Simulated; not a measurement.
# Relaxation of Al4P4C

All numbers below come from an electronic-structure code, DFT PBE, scalar-relativistic, plane waves, PAW. Run with 420 eV cutoff, 3×3×3 k-mesh, Gaussian smearing of 0.01 eV, collinear spin.

What was changed: C interstitial, charge +1, atoms relaxed at the host's cell.

In a supercell of 9 atoms the defect feels its periodic images, and the cell reads as a metal on the mesh, so a level in the gap can't be told from a carrier in the bands.

Command:

```bash
dft run input.yaml --threads 4 --pin off --max-ram 8192MiB --backend cpu --events-out ev --progress --plain --runs-dir out
```

Input:

```yaml
crystal:
  lattice:
    - [0.0, -5.5073398843, 0.0]
    - [0.0, 0.0, -5.5073398843]
    - [5.5073398843, 0.0, 0.0]
  atoms:
    - { symbol: Al, position: [-0.0041010922, -0.0041010922, 0.0041010922], spin: 0.125 }
    - { symbol: Al, position: [0.5041010922, -0.0041010922, 0.4958989078], spin: 0.125 }
    - { symbol: Al, position: [-0.0041010922, 0.5041010922, 0.4958989078], spin: 0.125 }
    - { symbol: Al, position: [0.5041010922, 0.5041010922, 0.0041010922], spin: 0.125 }
    - { symbol: P, position: [0.75, 0.75, 0.75], spin: 0.125 }
    - { symbol: P, position: [0.25, 0.75, 0.25], spin: 0.125 }
    - { symbol: P, position: [0.75, 0.25, 0.25], spin: 0.125 }
    - { symbol: P, position: [0.25, 0.25, 0.75] }
    - { symbol: C, position: [0.75, 0.75, 0.25], spin: 0.125 }
  host:
    lattice:
      - [0.0, 2.7536699422, 2.7536699422]
      - [2.7536699422, 0.0, 2.7536699422]
      - [2.7536699422, 2.7536699422, 0.0]
    atoms:
      - { symbol: Al, position: [0.0, 0.0, 0.0] }
      - { symbol: P, position: [0.75, 0.75, 0.75] }
total_charge: 1
basis:
  ecutwfc: 420
  xc_grid: 2
kpoints:
  mp_grid: { grid: [3, 3, 3], shift: [0.0, 0.0, 0.0] }
hamiltonian:
  xc: pbe
scf:
  occupations: { method: gaussian, width: 0.01 }
output:
  forces: true
  stress: false
  eigenvalues: true
  populations: true
  charged_corrections:
    defect_position: [0.75, 0.75, 0.25]
    epsilon: [[10.3826, 0.0, 0.0], [0.0, 10.3826, 0.0], [0.0, 0.0, 10.3826]]
  write_density: true
  write_potential: true
  elf: true
  volumetric_format: npy
magnetization:
  spin_polarized: true
relax:
  adjacent_minimum: "off"
  f_tol: 0.025
  max_steps: 45
```

F is the free energy.

Steps:

| step | F − F(1) (eV) | largest force component (eV/Å) |
| --- | --- | --- |
| 1 | 0.0000 | 0.463 |
| 2 | -0.0991 | 0.189 |
| 3 | -0.1153 | 0.037 |
| 4 | -0.1159 | 0.000 |

Relaxed structure:

```cif
data_structure
_symmetry_space_group_name_H-M 'P 1'
_symmetry_Int_Tables_number 1
_cell_length_a 5.5073
_cell_length_b 5.5073
_cell_length_c 5.5073
_cell_angle_alpha 90.000
_cell_angle_beta 90.000
_cell_angle_gamma 90.000
_cell_volume 167.04
loop_
_atom_site_label
_atom_site_type_symbol
_atom_site_fract_x
_atom_site_fract_y
_atom_site_fract_z
_atom_site_occupancy
Al1 Al 0.00307 0.00307 0.99693 1
Al2 Al 0.49693 0.00307 0.50307 1
Al3 Al 0.00307 0.49693 0.50307 1
Al4 Al 0.49693 0.49693 0.99693 1
P1 P 0.75000 0.75000 0.75000 1
P2 P 0.25000 0.75000 0.25000 1
P3 P 0.75000 0.25000 0.25000 1
P4 P 0.25000 0.25000 0.75000 1
C1 C 0.75000 0.75000 0.25000 1
```

The structure is cubic, space group P-43m (No. 215). Conventional cell: a = 5.507 Å, b = 5.507 Å, c = 5.507 Å, α = 90.00°, β = 90.00°, γ = 90.00°. Al (site symmetry 3m) has 4 P at 2.36 to 2.39 Å and 1 C at 2.41 Å as nearest neighbours. Around P (site symmetry -42m) lie 4 Al at 2.39 Å and 2 C at 2.75 Å. P (site symmetry -43m) is surrounded by 4 Al at 2.36 Å. Around C (site symmetry -43m) lie 4 Al at 2.41 Å and 6 P at 2.75 Å.

The run converged. The run took 6 s on 4 threads of Arm Neoverse V2, with other jobs on the host, peak memory 0.42 GiB.

The relaxation kept the symmetry at the defect while a level is partly filled, so a distortion that splits the level (Jahn–Teller) was held off and may lie lower. The cell is also small for a charged defect.